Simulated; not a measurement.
## GdCu: pressure against volume scale

Periodic Kohn-Sham DFT of a crystal at fixed atoms, scaled to volume_scale times the given cell; pressure positive in compression, energy less spherical unpolarised free atoms, largest_vzz the field gradient of largest size among the nuclei. The results are calculated, by an electronic-structure code.

The cell before it is scaled or strained (space group Pm-3m, No. 221):
```
cell vectors (Å)
   3.5020     0.0000     0.0000
   0.0000     3.5020     0.0000
   0.0000     0.0000     3.5020
atoms (fractions of the cell vectors)
Gd  0.50000  0.50000  0.50000
Cu  0.00000  0.00000  0.00000
```

Settings of every row: method frozen-core PAW; functional PBE; relativity scalar; k mesh 9x9x9; filling fermi-dirac; smearing width 0.05 eV; wave cutoff 420 eV; paw set soft_2.

Atom:
| element | start moment (bohr magneton) |
| --- | --- |
| Gd | 7 |
| Cu | 0 |

Limits: no spin-orbit coupling on heavy atoms; open f shell, the state may not be the lowest; with one magnetic atom in the cell only parallel moments are possible.

| row | volume scale | V (Å³/atom) | pressure (GPa) |
| --- | --- | --- | --- |
| 1 | 0.96 | 20.615 | 3.454 |
| 2 | 0.98 | 21.045 | 1.907 |
| 3 | 1 | 21.474 | ? |
| 4 | 1.02 | 21.904 | -0.744 |
| 5 | 1.04 | 22.333 | -1.877 |

Cell moment is 7.07 bohr magneton in every row.

Question: what pressure should row 3 give?

Worked fit of pressure. Take u = (V_r/V)^(2/3) − 1 with V_r = 21.474 Å³ an atom, which is twice the finite (Eulerian) strain; such expansions in the strain, on which the Birch-Murnaghan equation of state is built, carry the rest volume and the bulk modulus. The shown rows have u = 0.02759, 0.01354, -0.01313, -0.02581. Least squares give pressure = 0.515 + 99.355 × u + 259.4 × u² GPa; a straight line predicts inner rows, each left out in turn, worse (root mean square 0.11 against 0.002 GPa). The rows lie off it by 0.000, -0.001, 0.001, 0.000. The withheld row has u = 0, so the fit gives 0.515 + 99.355 × (0) + 259.4 × (0)² = 0.515 GPa.

The calculation gave 0.513 GPa. The fit lies 0.002 GPa (0.038 % of the column's range) above it; its largest miss of a shown row is 0.001 GPa.

Run times: 5 timed runs behind this (inputs of 2 atoms) took 10 to 17 s of wall time each (median 11 s), on one thread (processor not recorded). The program was a development build.
